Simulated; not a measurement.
# Hf3N2: a faulty run and its cure

Someone meant to compute Hf3N2 with r2SCAN, plane waves and PAW and wrote this input.

```yaml
crystal:
  lattice:
    - [1.594030058, 0.9203136831, 7.9652816906]
    - [-1.594030058, 0.9203136831, 7.9652816906]
    - [0.0, -1.8406273662, 7.9652816906]
  atoms:
    - { symbol: Hf, position: [0.999074, 0.999074, 0.999074] }
    - { symbol: Hf, position: [0.776915, 0.776915, 0.776915] }
    - { symbol: Hf, position: [0.222894, 0.222894, 0.222894] }
    - { symbol: "N", position: [0.387516, 0.387516, 0.387516] }
    - { symbol: "N", position: [0.502501, 0.502501, 0.502501] }
basis:
  ecutwfc: 500
kpoints:
  mp_grid: { grid: [12, 12, 12] }
hamiltonian:
  xc: r2scan
scf:
  occupations: { method: gaussian, width: 0.1 }
  max_iter: 12
  convergence: { dr2_threshold: "1e-19 eV" }
output:
  forces: true
  stress: true
  eigenvalues: true
```

Command:

```bash
dft run input.yaml --threads 1 --pin off --max-ram 2560MiB --backend cpu --events-out ev --progress --plain --runs-dir out
```

The program printed (HF is the Harris–Foulkes energy, dr2 the density residual in eV):

```text
basis.fft_grid_basis auto: the FFT boxes are laid along the combinations [[1, 0, -1], [0, 1, -1], [0, 0, 1]] of the cell's own vectors, 3.188, 3.188 and 8.175 Å long. The dense box has 24×24×60 points. Along the cell's own vectors, as sized, it would have 60×60×60, 6.25 times as many. Of the 6 symmetry operations that the crystal satisfies within crystal.symmetry.tolerance (time reversal apart …
Pseudopotential: Hf, paw, valence charge 26, recommended cutoff 500 eV (meta_gga)
Pseudopotential: N, paw, valence charge 5, recommended cutoff 500 eV (meta_gga)
Crystal: 5 atoms, lattice volume = 70.111 Å³
Basis set: ecut = 500 eV, 1775 PW (Γ), FFT grids on a1−a3, a2−a3, a3, exchange–correlation on 96×96×240 points (64 copies of the dense FFT grid, shifted against one another)
Bands: 53, of which v1, the nominal top of the filled ones, is band 44 counted from 1 (43 counted from 0)
Symmetry: 6 space group operations
Space group: R3m (ITA 160), of the structure as read, at distance tolerance 4.1e-5 Å
k-points: 189 of 1728 (time reversal used)
PAW frozen core: Hf, regenerated for the run's functional (the file was generated under x = pbe(κ = 0.804, μ = 0.2195), c = pbe(β = 0.0667))
PAW frozen core: N, regenerated for the run's functional (the file was generated under x = pbe(κ = 0.804, μ = 0.2195), c = pbe(β = 0.0667))
Initial density: superposition of atomic densities, corrected by the library's trained network
SCF iter   1: HF=-47976.233667 eV  Δρ=1.40e-2  dr2=2.92e-1  dr2_τ=2.77e-1
SCF iter   2: HF=-47976.328386 eV  Δρ=8.53e-3  dr2=1.13e-1  dr2_τ=3.62e-3
SCF iter   3: HF=-47976.323866 eV  Δρ=5.43e-3  dr2=5.17e-2  dr2_τ=1.14e-3
SCF iter   4: HF=-47976.321844 eV  Δρ=1.55e-3  dr2=5.15e-3  dr2_τ=1.53e-4
   ...
SCF iter  10: HF=-47976.321495 eV  Δρ=1.16e-5  dr2=1.23e-7  dr2_τ=1.73e-8
SCF iter  11: HF=-47976.321495 eV  Δρ=6.24e-6  dr2=2.98e-8  dr2_τ=2.78e-9
SCF iter  12: HF=-47976.321495 eV  Δρ=2.37e-6  dr2=4.31e-9  dr2_τ=2.87e-10
Error: did not converge after 12 iterations: dr2 = 4.31e-9 (threshold 1.00e-19), under the density mixer `msr1`, which `scf.mixing.algorithm: auto` chose by the deck's other keys (type `scf.mixing.algorithm: msr1` to keep it); raise `scf.max_iter`, which need not help a stalled SCF …
```

Problem. Why did this happen?

Solution. The fault is an SCF threshold too tight for the iterations allowed. The residual can't fall so far within the iterations allowed. The cure is the default threshold.

Mended input, as a difference:

```diff
 scf:
-  max_iter: 12
-  convergence: { dr2_threshold: "1e-19 eV" }
```

Result of the mended run: a pressure of -2.02 GPa, no gap.

Time of the mended run: 110 s on 1 thread of Intel(R) Xeon(R) 6975P-C (Granite Rapids), with other jobs on the host, peak memory 0.98 GiB.